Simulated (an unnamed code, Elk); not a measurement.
# Response of YN to small distortions

```
Y N
1.0
     0.00000    2.43850    2.43850
     2.43850    0.00000    2.43850
     2.43850    2.43850    0.00000
Y N
1 1
Direct
  0.00000 0.00000 0.00000
  0.50000 0.50000 0.50000
```

Atom numbers follow the list: Y1, N2.

The cell is COD entry 9008768, as deposited and not checked against the literature; nothing was relaxed.

Theory: DFT, PBE, all-electron APW+lo, Dirac cores, scalar-relativistic bands in Elk 11.2.3 with local patches.

The runs use a Γ-centred 10×10×10 k mesh, Fermi–Dirac smearing of 0.0272 eV, R·Kmax = 8 on the mean sphere radius, lmax = 10, no spin polarisation; the unnamed code's LAPW agrees with Elk's plain run of this crystal within 0.15 eV in the gap (where the two part, Elk's levels and gaps are left out).

Semilocal functionals give too small gaps.

x, y and z are the Cartesian axes of the cell as listed; fractional coordinates follow a strain, and an engineering shear is twice the off-diagonal strain component.

Vzz stands for the principal value of largest size of the field-gradient tensor, whatever its axis.

Spin–orbit coupling is left out, which moves gradients at and beside heavy atoms by some per cent and at worst by a factor of two.

Task: With this change (equal xy, yz and zx engineering shear strains of -2 %), what becomes of the field gradients?

Result: Vzz in 10²¹ V/m²: Y1 0 → 1.05 (η = 0.00), N2 0 → -0.19 (η = 0.00).

Task: With this change (atom 2 (N) moved by (0.0000, 0.0000, 0.1000) Å), what becomes of the field gradients?

Result: Vzz in 10²¹ V/m²: Y1 0 → -0.59 (η = 0.00), N2 0 → -0.28 (η = 0.00).

With x and y strained by +1 %, z held: Vzz in 10²¹ V/m²: Y1 0 → -1.37 (η = 0.00), N2 0 → -0.32 (η = 0.00).

Task: With this change (equal xy, yz and zx engineering shear strains of -3 %), what becomes of the field gradients?

Result: Vzz in 10²¹ V/m²: Y1 0 → 1.56 (η = 0.00), N2 0 → -0.26 (η = 0.00).

Task: With this change (equal xy, yz and zx engineering shear strains of -1 %), what becomes of the field gradients?

Result: Vzz in 10²¹ V/m²: Y1 0 → 0.54 (η = 0.00), N2 0 → -0.10 (η = 0.00).

Task: With this change (equal xy, yz and zx engineering shear strains of +2 %), what becomes of the field gradients?

Result: Vzz in 10²¹ V/m²: Y1 0 → -1.00 (η = 0.00), N2 0 → 0.22 (η = 0.00).

With equal xy, yz and zx engineering shear strains of +3 %: Vzz in 10²¹ V/m²: Y1 0 → -1.51 (η = 0.00), N2 0 → 0.34 (η = 0.00).

Wall time of the runs with 2 atoms in the input: unnamed code, 7.8 s. They ran on one thread of Intel Xeon Platinum 8375C (Ice Lake), where recorded. Each time covers all that its run computed. Some hosts were shared, and the unnamed code was a development build.
